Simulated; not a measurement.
The system is YCu.

```
Y Cu
1.0
     3.45812    0.00000    0.00000
     0.00000    3.45812    0.00000
     0.00000    0.00000    3.45812
Y Cu
1 1
Direct
  0.00000 0.00000 0.00000
  0.50000 0.50000 0.50000
```

The cell comes from a database or a generator and needn't be the stable form of this composition.

Base run:

| Property | Result |
| --- | --- |
| Program | unnamed code |
| Functional | PBEsol |
| Dispersion | D4 |
| Potentials or basis | built-in PAW |
| Cutoff | 420 eV |
| Density cutoff | 1680 eV |
| k mesh | 8 × 8 × 8 |
| Occupations | methfessel-paxton, width 0.2 eV |
| Spin | no spin polarisation |

Its results: band gap on the k mesh none (metal or under the smearing width); pressure -3.8 GPa.

Q: The run is repeated on the same cell with these changes: functional from PBEsol to BLYP; occupations from methfessel-paxton, width 0.2 eV to fermi-dirac, width 0.05 eV. What comes out?

A: Band gap on the k mesh none (metal or under the smearing width); pressure -0.6 GPa.

Caveats: pairwise dispersion overbinds metals, which lowers pressure and volume; the PAW data sets come from PBE, with cores solved anew for the run's functional, which leaves a small shift of forces and pressure; the potentials were made for another functional, which shifts forces and pressure (some runs).

Not every run made on this cell is shown here.

Cost: of two timed runs behind this (inputs of 2 atoms), the shorter took 1.7 s of wall time and the longer 2 s, on one thread of Intel Xeon at 2.3 GHz. Launch command: `dft run input.yaml --threads 1 --pin off --max-ram 3584MiB --backend cpu --events-out ev --progress --plain --runs-dir out`. The hosts were shared, so the times are rough. The program was a development build.
